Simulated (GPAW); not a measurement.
# MnRh (Pm-3m) in GPAW: notebook

One crystal, MnRh, is run at these levels: PBEsol, PBEsol+U; tasks: band structure.

Everything below comes from runs of GPAW 26.7.0. Logs are shortened: lines on timing, memory, paths and dates and some standing lists are left out, and cuts for length are marked. The log counts tension as positive stress, the text compression.

**1. The crystal as given**

Symmetry: Pm-3m, No. 221, cubic system. The conventional cell has a = 3.044 Å, b = 3.044 Å, c = 3.044 Å, α = 90.00°, β = 90.00°, γ = 90.00°. Around Rh (site symmetry m-3m) lie 8 Mn at 2.64 Å. Around Mn (site symmetry m-3m) lie 8 Rh at 2.64 Å.

**2. Band structure, PBEsol, collinear spin, ferromagnetic start**

The input, run.py:

```python
from ase import Atoms
from ase.dft.bandgap import bandgap
from ase.io import write
from ase.units import GPa
from gpaw import GPAW, PW, setup_paths

setup_paths.insert(0, '.')

atoms = Atoms(['Rh', 'Mn'],
              cell=[[3.044, 0.0, 0.0],
                    [0.0, 3.044, 0.0],
                    [0.0, 0.0, 3.044]],
              scaled_positions=[[0.5, 0.5, 0.5],
                                [0.0, 0.0, 0.0]],
              pbc=True)
atoms.set_initial_magnetic_moments([0.6, 4.0])

calc = GPAW(mode=PW(600),
            xc='PBEsol',
            kpts={'size': (9, 9, 9), 'gamma': True},
            occupations={'name': 'fermi-dirac', 'width': 0.05},
            nbands=28,
            convergence={'density': 1e-05, 'energy': 1e-05},
            maxiter=150,
            txt='gpaw.txt')
atoms.calc = calc
energy = atoms.get_potential_energy()
forces = atoms.get_forces()
stress = atoms.get_stress()
calc.write('gs.gpw')
write('result.traj', atoms)
print(f'Energy: {energy:.6f} eV')
print('Forces (eV/A):')
print(forces.round(4))
print('Stress (GPa):', (stress / GPa).round(3))
print('Moments:', calc.get_magnetic_moments().round(3))
print('Fermi level:', round(calc.get_fermi_level(), 4), 'eV')
print(f'Gap: {bandgap(calc)[0]:.4f} eV, direct: {bandgap(calc, direct=True)[0]:.4f} eV')

path = atoms.cell.bandpath('GXMGRX,MR', npoints=60, eps=1e-4)
bs_calc = calc.fixed_density(kpts=path, symmetry='off', nbands=39,
                             convergence={'bands': 'CBM+6.0', 'eigenstates': 1e-6}, txt='bands.txt')
bs = bs_calc.band_structure()
bs.write('bs.json')
print(f'Gap on the path: {bandgap(bs_calc)[0]:.4f} eV')
```

Potentials or basis: PAW data sets generated in the run's folder for this functional, pw.

Launch:

```sh
$ gpaw-setup -f PBEsol Mn Rh
$ OMP_NUM_THREADS=1 python run.py
```

gpaw.txt:

```text
__  _  _
 | _ |_)|_||  |
 |__||  | ||/\| - 26.7.0

Input parameters:
  mode=PW(ecut=600.0),
  convergence={'density': 1e-05, 'energy': 1e-05},
  kpts=MonkhorstPack(size=(9, 9, 9), gamma=True),
  maxiter=150,
  nbands=28,
  occupations=Occupations(name='fermi-dirac', width=0.05),
  xc=XC(name='PBEsol')

Diagonalizing LCAO Hamiltonian
Converting LCAO to pw mode
   .------.
  /|      |
 * |      |
 | |  Rh  |
 | .------.
 |/      /
 Mn-----*

Atoms  # Å, Bohr magnetons
|   | symbol |        x |        y |        z |    initial magnetic moments |
|---|--------|----------|----------|----------|-----------------------------|
| 0 |     Rh | 1.522000 | 1.522000 | 1.522000 | ( 0.0000,  0.0000,  0.6000) |
| 1 |     Mn | 0.000000 | 0.000000 | 0.000000 | ( 0.0000,  0.0000,  4.0000) |

Unit cell  # Å
| periodic |        x |        y |        z |  lengths |    angles |
|----------|----------|----------|----------|----------|-----------|
|      yes | 3.044000 | 0.000000 | 0.000000 | 3.044000 | 90.000000 |
|      yes | 0.000000 | 3.044000 | 0.000000 | 3.044000 | 90.000000 |
|      yes | 0.000000 | 0.000000 | 3.044000 | 3.044000 | 90.000000 |

Number of symmetries: 48
Symmetry operations  # r_c * U_cc + t_c -> r_c
|    | kind |            matrix            |
|----|------|------------------------------|
|  0 |  E   |  1, 0, 0,  0, 1, 0,  0, 0, 1 |
|  1 |  σ   |  1, 0, 0,  0, 1, 0,  0, 0,-1 |
|  2 |  σ   |  1, 0, 0,  0, 0, 1,  0, 1, 0 |
|  3 |  C4  |  1, 0, 0,  0, 0, 1,  0,-1, 0 |
|  4 |  C4  |  1, 0, 0,  0, 0,-1,  0, 1, 0 |
|  5 |  σ   |  1, 0, 0,  0, 0,-1,  0,-1, 0 |
|  6 |  σ   |  1, 0, 0,  0,-1, 0,  0, 0, 1 |
|  7 |  C2  |  1, 0, 0,  0,-1, 0,  0, 0,-1 |
|  8 |  σ   |  0, 1, 0,  1, 0, 0,  0, 0, 1 |
|  9 |  C2  |  0, 1, 0,  1, 0, 0,  0, 0,-1 |
| 10 |  C3  |  0, 1, 0,  0, 0, 1,  1, 0, 0 |
| 11 |  S6  |  0, 1, 0,  0, 0, 1, -1, 0, 0 |
| 12 |  S6  |  0, 1, 0,  0, 0,-1,  1, 0, 0 |
| 13 |  C3  |  0, 1, 0,  0, 0,-1, -1, 0, 0 |
| 14 |  C4  |  0, 1, 0, -1, 0, 0,  0, 0, 1 |
| 15 |  S4  |  0, 1, 0, -1, 0, 0,  0, 0,-1 |
| 16 |  C3  |  0, 0, 1,  1, 0, 0,  0, 1, 0 |
| 17 |  S6  |  0, 0, 1,  1, 0, 0,  0,-1, 0 |
| 18 |  σ   |  0, 0, 1,  0, 1, 0,  1, 0, 0 |
| 19 |  C4  |  0, 0, 1,  0, 1, 0, -1, 0, 0 |
| 20 |  C2  |  0, 0, 1,  0,-1, 0,  1, 0, 0 |
| 21 |  S4  |  0, 0, 1,  0,-1, 0, -1, 0, 0 |
| 22 |  S6  |  0, 0, 1, -1, 0, 0,  0, 1, 0 |
| 23 |  C3  |  0, 0, 1, -1, 0, 0,  0,-1, 0 |
| 24 |  S6  |  0, 0,-1,  1, 0, 0,  0, 1, 0 |
| 25 |  C3  |  0, 0,-1,  1, 0, 0,  0,-1, 0 |
| 26 |  C4  |  0, 0,-1,  0, 1, 0,  1, 0, 0 |
| 27 |  σ   |  0, 0,-1,  0, 1, 0, -1, 0, 0 |
| 28 |  S4  |  0, 0,-1,  0,-1, 0,  1, 0, 0 |
| 29 |  C2  |  0, 0,-1,  0,-1, 0, -1, 0, 0 |
| 30 |  C3  |  0, 0,-1, -1, 0, 0,  0, 1, 0 |
| 31 |  S6  |  0, 0,-1, -1, 0, 0,  0,-1, 0 |
| 32 |  C4  |  0,-1, 0,  1, 0, 0,  0, 0, 1 |
| 33 |  S4  |  0,-1, 0,  1, 0, 0,  0, 0,-1 |
| 34 |  S6  |  0,-1, 0,  0, 0, 1,  1, 0, 0 |
| 35 |  C3  |  0,-1, 0,  0, 0, 1, -1, 0, 0 |
| 36 |  C3  |  0,-1, 0,  0, 0,-1,  1, 0, 0 |
| 37 |  S6  |  0,-1, 0,  0, 0,-1, -1, 0, 0 |
| 38 |  σ   |  0,-1, 0, -1, 0, 0,  0, 0, 1 |
| 39 |  C2  |  0,-1, 0, -1, 0, 0,  0, 0,-1 |
| 40 |  σ   | -1, 0, 0,  0, 1, 0,  0, 0, 1 |
| 41 |  C2  | -1, 0, 0,  0, 1, 0,  0, 0,-1 |
| 42 |  C2  | -1, 0, 0,  0, 0, 1,  0, 1, 0 |
| 43 |  S4  | -1, 0, 0,  0, 0, 1,  0,-1, 0 |
[... 98 lines left out ...]
    |    d |        |      20.417 |    1.138 |

    Using partial waves for Mn as LCAO basis

Reference energy: -161552.974125  # eV

eigensolver:
  PPCG
  Converge bands: occupied
  niter=2

density mixing:
  MSR1-Mixer
  Pratt-step length: 0.05
  Maximum mixing coefficient: 0.75
  Old densities: 10
  SVD Regularization: 0.005
  Good broyden scale: 1.0
  Trust region scale: 1.0
  Backstep threshold: 4.0
  History deletion threshold: 6.0
  Fourier metric: weight=20.0, sigma=0.015

occupation numbers:
  Fermi-Dirac:
    width: 0.0500  # eV

poisson solver:
  ecut: 4800.0  # eV

xc functional:
  name: PBEsol with 2 nearest neighbor stencil

convergence criteria:
- Maximum integral of absolute [dens]ity change: 1e-05 electrons / valence electron
- Maximum [total energy] change in last 3 cyles: 1e-05 eV / valence electron
- Maximum integral of absolute [eigenst]ate change: 4e-08 eV^2 / valence electron
maximum number of iterations: 150

SCF iterations
|iter     | |      energy | eigst |  dens |  magmom |
|---------|-|-------------|-------|-------|---------|
|iter:   1| |  -18.569754 | -0.04 |       |  +4.6030|
|iter:   2| |  -18.562701 | -2.76 | -1.31 |  +4.5752|
|iter:   3| |  -18.674968 | -2.28 | -1.34 |  +4.2864|
|iter:   4| |  -18.699958 | -2.92 | -1.54 |  +4.2758|
|iter:   5| |  -18.628104 | -3.26 | -1.43 |  +4.1866|
|iter:   6| |  -18.644140 | -3.22 | -1.95 |  +4.0628|
|iter:   7| |  -18.644719 | -4.91 | -2.39 |  +4.0587|
|iter:   8| |  -18.644837 | -5.65 | -2.86 |  +4.0659|
|iter:   9| |  -18.644838c| -6.70 | -3.44 |  +4.0682|
|iter:  10| |  -18.644837c| -7.24 | -3.89 |  +4.0694|
|iter:  11| |  -18.644838c| -7.81c| -4.54 |  +4.0693|
|iter:  12| |  -18.644838c| -8.53c| -5.07c|  +4.0692|

Converged in 12 steps
Energy contributions relative to reference atoms: (reference = -161552.974125)

Energy contributions:
  Kinetic:          -3.023944
  Coulomb:           0.819459
  Zero:              0.099938
  External:          0.000000
  Xc:              -16.532407
  Entropy:          -0.015768
  Spinorbit:         0.000000
  ----------------------------
  Free energy:     -18.652722
  Extrapolated:    -18.644838

dipole moment: (-6.894085, -6.894085, -6.894085)  # |e|*Ang

Total magnetic moment: (0.000000, 0.000000, 4.069216)

Local magnetic moments
|        x |        y |        z |
|----------|----------|----------|
| 0.000000 | 0.000000 | 0.510874 |  # Rh   0
| 0.000000 | 0.000000 | 3.390164 |  # Mn   1

Fermi level: 9.415
Eigenvalues  # (at kpt = [0.000, 0.000, 0.000])
| band index |      eig [eV] | occ [0-1] |      eig [eV] | occ [0-1] |
|------------|---------------|-----------|---------------|-----------|
|          0 |       -71.173 |     1.000 |       -67.404 |     1.000 |
|        ... |               |           |               |           |
|          6 |       -36.901 |     1.000 |       -36.226 |     1.000 |
|          7 |         1.488 |     1.000 |         1.974 |     1.000 |
|          8 |         4.165 |     1.000 |         5.208 |     1.000 |
|          9 |         4.165 |     1.000 |         5.208 |     1.000 |
|         10 |         6.767 |     1.000 |         7.969 |     1.000 |
|         11 |         6.767 |     1.000 |         7.969 |     1.000 |
[... 8 lines left out ...]
|         20 |        17.911 |     0.000 |        18.485 |     0.000 |
|         21 |        25.100 |     0.000 |        26.327 |     0.000 |
|        ... |               |           |               |           |
|         27 |        36.692 |     0.000 |        36.999 |     0.000 |

No gap
No difference between direct/indirect transitions

Forces  # eV/Ang
|       x |       y |       z |
|---------|---------|---------|
| 0.00000 | 0.00000 | 0.00000 |  # Rh   0
| 0.00000 | 0.00000 | 0.00000 |  # Mn   1

Stress tensor  # eV/Ang^3
|        x |        y |        z |
|----------|----------|----------|
| 0.053963 | 0.000000 | 0.000000 |
| 0.000000 | 0.053963 | 0.000000 |
| 0.000000 | 0.000000 | 0.053963 |

# Writing to gs.gpw (mode='')
```

bands.txt:

```text
Diagonalizing LCAO Hamiltonian
Converting LCAO to pw mode
convergence criteria:
- Maximum integral of absolute [eigenst]ate change: 1e-06 eV^2 / valence electron
maximum number of iterations: 150

SCF iterations
|iter     | |      energy | eigst |  dens |  magmom |
[... 66 lines left out ...]
         [0.5       , 0.5       , 0.        ],
         [0.5       , 0.5       , 0.0625    ],
         [0.5       , 0.5       , 0.125     ],
         [0.5       , 0.5       , 0.1875    ],
         [0.5       , 0.5       , 0.25      ],
         [0.5       , 0.5       , 0.3125    ],
         [0.5       , 0.5       , 0.375     ],
         [0.5       , 0.5       , 0.4375    ],
         [0.5       , 0.5       , 0.5       ]])),
  maxiter=150,
  nbands=39,
  occupations=Occupations(name='fermi-dirac', width=0.05),
  symmetry=Symmetry(point_group=False, time_reversal=False),
  xc=XC(name='PBEsol')
```

Run time: 85 s. Hardware: 1 thread of Intel Xeon Platinum 8488C (Sapphire Rapids), shared host; peak memory 0.29 GiB.

Results:

```yaml
Free_energy: -18.6527 eV
Pressure: -8.6 GPa
Band_gap_along_the_path: none (metal or under the smearing width)
Net_moment: 4.07 μB per cell
Site_moments: Rh +0.51; Mn +3.39 μB
```

Levels at the corners of the path, in eV from the Fermi level:
Spin up:
| point | band 14 | band 15 | band 16 | band 17 | band 18 | band 19 |
| --- | --- | --- | --- | --- | --- | --- |
| Γ | -1.09 | -1.09 | 0.29 | 0.29 | 0.29 | 8.50 |
| X | -2.11 | -2.11 | -1.52 | -1.00 | -0.20 | 0.96 |
| M | -0.93 | -0.33 | 0.43 | 0.43 | 0.58 | 0.58 |
| Γ | -1.09 | -1.09 | 0.29 | 0.29 | 0.29 | 8.50 |
| R | -1.15 | -1.15 | -0.27 | -0.27 | 7.67 | 8.02 |
| X | -2.11 | -2.11 | -1.52 | -1.00 | -0.20 | 0.96 |
| M | -0.93 | -0.33 | 0.43 | 0.43 | 0.58 | 0.58 |
| R | -1.15 | -1.15 | -0.27 | -0.27 | 7.67 | 8.02 |
Spin down:
```csv
point,band 11,band 12,band 13,band 14,band 15,band 16
Γ,-1.45,-1.45,-1.45,1.58,1.58,2.58
X,-1.91,-1.91,-0.75,-0.06,0.80,0.80
M,-2.73,0.29,0.85,0.88,0.88,1.83
Γ,-1.45,-1.45,-1.45,1.58,1.58,2.58
R,-0.82,-0.82,-0.82,0.36,0.36,2.62
X,-1.91,-1.91,-0.75,-0.06,0.80,0.80
M,-2.73,0.29,0.85,0.88,0.88,1.83
R,-0.82,-0.82,-0.82,0.36,0.36,2.62
```

**3. Band structure, PBEsol+U, collinear spin, ferromagnetic start**

Changes to run.py since step 2:

```diff
@@ -21,2 +21,3 @@
             occupations={'name': 'fermi-dirac', 'width': 0.05},
+            setups={'Mn': ':d,1.0'},
             nbands=28,
```

Potentials or basis: PAW data sets generated in the run's folder for this functional, pw.

Launch:

```sh
$ gpaw-setup -f PBEsol Mn Rh
$ OMP_NUM_THREADS=1 python run.py
```

It took 80 s on 1 thread of Intel Xeon Platinum 8488C (Sapphire Rapids), shared host; peak memory 0.28 GiB.

It converged, with:

| Item | Value |
| --- | --- |
| Free energy | -18.1653 eV |
| Pressure | -5.4 GPa |
| Band gap along the path | none (metal or under the smearing width) |
| Net moment | 4.10 μB per cell |
| Site moments | Rh +0.32; Mn +3.62 μB |

Levels at the corners of the path, in eV from the Fermi level:
Spin up:
```
point  band 13  band 14  band 15  band 16  band 17  band 18  band 19
    Γ    -2.80    -1.26    -1.26     0.28     0.28     0.28     8.56
    X    -2.45    -1.99    -1.99    -1.89    -0.80    -0.51     1.15
    M    -1.53    -0.95    -0.10     0.50     0.50     0.51     0.51
    Γ    -2.80    -1.26    -1.26     0.28     0.28     0.28     8.56
    R    -3.39    -1.64    -1.64    -0.04    -0.04     7.69     7.99
    X    -2.45    -1.99    -1.99    -1.89    -0.80    -0.51     1.15
    M    -1.53    -0.95    -0.10     0.50     0.50     0.51     0.51
    R    -3.39    -1.64    -1.64    -0.04    -0.04     7.69     7.99
```
Spin down:
| point | band 9 | band 10 | band 11 | band 12 | band 13 | band 14 | band 15 | band 16 | band 17 | band 18 |
| --- | --- | --- | --- | --- | --- | --- | --- | --- | --- | --- |
| Γ | -4.07 | -4.07 | -1.28 | -1.28 | -1.28 | 2.10 | 2.10 | 3.12 | 3.12 | 3.12 |
| X | -3.03 | -3.00 | -1.83 | -1.83 | -0.67 | 0.49 | 1.35 | 1.35 | 1.60 | 2.27 |
| M | -3.91 | -2.55 | -2.55 | 0.36 | 0.95 | 0.95 | 1.16 | 2.40 | 3.27 | 3.39 |
| Γ | -4.07 | -4.07 | -1.28 | -1.28 | -1.28 | 2.10 | 2.10 | 3.12 | 3.12 | 3.12 |
| R | -3.60 | -3.60 | -0.41 | -0.41 | -0.41 | 0.43 | 0.43 | 3.32 | 3.32 | 9.25 |
| X | -3.03 | -3.00 | -1.83 | -1.83 | -0.67 | 0.49 | 1.35 | 1.35 | 1.60 | 2.27 |
| M | -3.91 | -2.55 | -2.55 | 0.36 | 0.95 | 0.95 | 1.16 | 2.40 | 3.27 | 3.39 |
| R | -3.60 | -3.60 | -0.41 | -0.41 | -0.41 | 0.43 | 0.43 | 3.32 | 3.32 | 9.25 |

Caveat: the U is typed as a test and isn't derived for this compound.

**4. Band structure, PBEsol+U, collinear spin, ferromagnetic start**

Changes to run.py since step 3:

```diff
@@ -21,3 +21,3 @@
             occupations={'name': 'fermi-dirac', 'width': 0.05},
-            setups={'Mn': ':d,1.0'},
+            setups={'Mn': ':d,2.0'},
             nbands=28,
```

Launch:

```sh
$ gpaw-setup -f PBEsol Mn Rh
$ OMP_NUM_THREADS=1 python run.py
```

It took 90 s on 1 thread of Intel Xeon Platinum 8488C (Sapphire Rapids), shared host; peak memory 0.29 GiB.

The run converged. Its results:

```yaml
Free_energy: -17.7691 eV
Pressure: -1.2 GPa
Band_gap_along_the_path: none (metal or under the smearing width)
Net_moment: 4.16 μB per cell
Site_moments: Rh +0.15; Mn +3.84 μB
```

Levels at the corners of the path, in eV from the Fermi level:
Spin up:
| point | band 14 | band 15 | band 16 | band 17 | band 18 | band 19 |
| --- | --- | --- | --- | --- | --- | --- |
| Γ | -1.42 | -1.42 | 0.24 | 0.24 | 0.24 | 8.56 |
| X | -2.36 | -1.87 | -1.87 | -0.83 | -0.66 | 1.28 |
| M | -1.02 | 0.07 | 0.39 | 0.39 | 0.50 | 0.50 |
| Γ | -1.42 | -1.42 | 0.24 | 0.24 | 0.24 | 8.56 |
| R | -2.15 | -2.15 | 0.14 | 0.14 | 7.65 | 7.90 |
| X | -2.36 | -1.87 | -1.87 | -0.83 | -0.66 | 1.28 |
| M | -1.02 | 0.07 | 0.39 | 0.39 | 0.50 | 0.50 |
| R | -2.15 | -2.15 | 0.14 | 0.14 | 7.65 | 7.90 |
Spin down:
| point | band 10 | band 11 | band 12 | band 13 | band 14 | band 15 | band 16 | band 17 |
| --- | --- | --- | --- | --- | --- | --- | --- | --- |
| Γ | -4.00 | -1.16 | -1.16 | -1.16 | 2.59 | 2.59 | 3.72 | 3.72 |
| X | -2.95 | -1.79 | -1.79 | -0.62 | 1.00 | 1.60 | 1.93 | 1.93 |
| M | -2.41 | -2.41 | 0.36 | 0.97 | 0.97 | 1.45 | 2.96 | 3.94 |
| Γ | -4.00 | -1.16 | -1.16 | -1.16 | 2.59 | 2.59 | 3.72 | 3.72 |
| R | -3.56 | -0.01 | -0.01 | -0.01 | 0.43 | 0.43 | 4.02 | 4.02 |
| X | -2.95 | -1.79 | -1.79 | -0.62 | 1.00 | 1.60 | 1.93 | 1.93 |
| M | -2.41 | -2.41 | 0.36 | 0.97 | 0.97 | 1.45 | 2.96 | 3.94 |
| R | -3.56 | -0.01 | -0.01 | -0.01 | 0.43 | 0.43 | 4.02 | 4.02 |

Caveat: the U is typed as a test and isn't derived for this compound. The state reached can hang on the start; a lower one may exist.

**5. Band structure, PBEsol+U, collinear spin, ferromagnetic start**

Changes to run.py since step 4:

```diff
@@ -21,3 +21,3 @@
             occupations={'name': 'fermi-dirac', 'width': 0.05},
-            setups={'Mn': ':d,2.0'},
+            setups={'Mn': ':d,3.0'},
             nbands=28,
```

Launch:

```sh
$ gpaw-setup -f PBEsol Mn Rh
$ OMP_NUM_THREADS=1 python run.py
```

It took 96 s on 1 thread of Intel Xeon Platinum 8488C (Sapphire Rapids), shared host; peak memory 0.29 GiB.

It converged, with:

| Quantity | Value |
| --- | --- |
| Free energy | -17.4649 eV |
| Pressure | 3.3 GPa |
| Band gap along the path | none (metal or under the smearing width) |
| Net moment | 4.30 μB per cell |
| Site moments | Rh +0.08; Mn +4.04 μB |

Levels at the corners of the path, in eV from the Fermi level:
Spin up:
```tsv
point	band 15	band 16	band 17	band 18	band 19
Γ	-1.59	0.19	0.19	0.19	8.52
X	-1.79	-1.79	-1.16	-0.55	1.37
M	0.20	0.26	0.26	0.46	0.46
Γ	-1.59	0.19	0.19	0.19	8.52
R	-2.71	0.27	0.27	7.58	7.74
X	-1.79	-1.79	-1.16	-0.55	1.37
M	0.20	0.26	0.26	0.46	0.46
R	-2.71	0.27	0.27	7.58	7.74
```
Spin down:
```
point  band 11  band 12  band 13  band 14  band 15  band 16
    Γ    -1.04    -1.04    -1.04     3.05     3.05     4.33
    X    -1.73    -1.73    -0.55     1.46     1.64     2.50
    M    -2.27     0.39     0.97     0.97     1.75     3.46
    Γ    -1.04    -1.04    -1.04     3.05     3.05     4.33
    R     0.37     0.37     0.37     0.46     0.46     4.66
    X    -1.73    -1.73    -0.55     1.46     1.64     2.50
    M    -2.27     0.39     0.97     0.97     1.75     3.46
    R     0.37     0.37     0.37     0.46     0.46     4.66
```

Caveat: the U is typed as a test and isn't derived for this compound.

(Part 1 of 2 ends here.)
